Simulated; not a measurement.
**One structure, 4 elements: NaCl, KCl, RbCl, CsCl**

Plane-wave DFT with scalar-relativistic PAW potentials, cutoff 420 eV, Γ-centred meshes chosen by cell and gap, Gaussian smearing with energies taken to zero width. Every cell was relaxed (cell and atoms) in a run of its own, within the symmetry of its start. Functional: PBEsol.

All members share space group Pm-3m and the same sites; only the element on one set of sites changes (Na, K, Rb, Cs). Members needn't be the stable form of their composition. Energies over the elements, where given, are against the elements' standard states in the same functional (H₂, N₂, O₂ and halogens uncorrected, Hg as a solid). The first member:

Space group Pm-3m (No. 221). a = 3.447 Å, b = 3.447 Å, c = 3.447 Å, α = 90.00°, β = 90.00°, γ = 90.00°
```tsv
atom	site	symmetry	x	y	z
Na	1a	m-3m	0.0000	0.0000	0.0000
Cl	1b	m-3m	0.5000	0.5000	0.5000
```

```csv
compound,V (Å³/atom),a (Å),gap on mesh (eV),energy over elements (eV/atom)
NaCl,20.48,3.447,3.99,-1.718
KCl,26.20,3.742,4.94,-1.946
CsCl,33.59,4.065,5.22,-2.008
```

Predict the member with Rb.

V (Å³/atom) 29.32, a (Å) 3.885, gap on mesh (eV) 4.95, energy over elements (eV/atom) -1.955. Interpolating linearly in period between K and Cs would give 29.90 Å³/atom (2.0 % too large) and a gap of 5.08 eV, with -1.977 eV/atom over the elements. Over the whole series the volume grows at each step down the group; the gap widens; binding against the elements strengthens.

Spin-orbit coupling is left out, which matters for the bands of heavy elements.

Cost: 9 timed runs behind this needed 0.98 to 4 s of wall time each (median 2.2 s), on 1 to 4 threads of various Arm Neoverse and Intel Xeon processors (where recorded). Some hosts were shared, so the times are rough. The program was a development build.
